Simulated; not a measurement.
Level of theory: DFT PBE, scalar-relativistic, plane waves, PAW. Settings: cutoff 420 eV, Γ-centred meshes spaced at most about 0.3 Å⁻¹, and about 0.25 Å⁻¹ or finer for metals (2π included), Gaussian smearing. Spin is collinear in cells that carry moments; the others ran without spin or lost their moments.

Temperature and zero-point effects are left out.

Question: Which of these relaxed structures of TiCo is the lowest in energy?
A.
(parallel moments up to 1.0 μB)
```cif
data_structure
_symmetry_space_group_name_H-M 'Pm-3m'
_symmetry_Int_Tables_number 221
_cell_length_a 2.9852
_cell_length_b 2.9852
_cell_length_c 2.9852
_cell_angle_alpha 90.000
_cell_angle_beta 90.000
_cell_angle_gamma 90.000
_cell_volume 26.60
loop_
_atom_site_label
_atom_site_type_symbol
_atom_site_symmetry_multiplicity
_atom_site_Wyckoff_symbol
_atom_site_fract_x
_atom_site_fract_y
_atom_site_fract_z
_atom_site_occupancy
Ti1 Ti 1 a 0.00000 0.00000 0.00000 1
Co1 Co 1 b 0.50000 0.50000 0.50000 1
```

B.
(no moments)
```cif
data_structure
_symmetry_space_group_name_H-M 'Pm-3m'
_symmetry_Int_Tables_number 221
_cell_length_a 2.9719
_cell_length_b 2.9719
_cell_length_c 2.9719
_cell_angle_alpha 90.000
_cell_angle_beta 90.000
_cell_angle_gamma 90.000
_cell_volume 26.25
loop_
_atom_site_label
_atom_site_type_symbol
_atom_site_symmetry_multiplicity
_atom_site_Wyckoff_symbol
_atom_site_fract_x
_atom_site_fract_y
_atom_site_fract_z
_atom_site_occupancy
Ti1 Ti 1 b 0.50000 0.50000 0.50000 1
Co1 Co 1 a 0.00000 0.00000 0.00000 1
```

C.
(no moments)
```cif
data_structure
_symmetry_space_group_name_H-M 'Fm-3m'
_symmetry_Int_Tables_number 225
_cell_length_a 4.8521
_cell_length_b 4.8521
_cell_length_c 4.8521
_cell_angle_alpha 90.000
_cell_angle_beta 90.000
_cell_angle_gamma 90.000
_cell_volume 114.23
loop_
_atom_site_label
_atom_site_type_symbol
_atom_site_symmetry_multiplicity
_atom_site_Wyckoff_symbol
_atom_site_fract_x
_atom_site_fract_y
_atom_site_fract_z
_atom_site_occupancy
Ti1 Ti 4 a 0.00000 0.00000 0.00000 1
Co1 Co 4 b 0.50000 0.00000 0.00000 1
```

Answer: A. The next of these, B, lies 23 meV/atom higher. Forms: A caesium chloride type, Pm-3m; B caesium chloride type, Pm-3m; C rock salt type, Fm-3m. Counting all near atoms (those within 1.25 times the shortest distance at each site; a plus sign parts nearer from farther groups): A has Ti 8+6, Co 8+6; B has Ti 8+6, Co 8+6; C has Ti 6, Co 6. Origin: A, reached from a Materials Project cell, among other starts; B and C, invented.

For metals, differences of a few meV/atom aren't resolved. A magnetic state wasn't ruled out in cells without spin, among them Pm-3m at 13.1 Å³/atom. Another magnetic order may lie lower. Cells relaxed within their symmetry can be saddle points. Some candidate types were left out of the draw beforehand, so a known form may be missing.
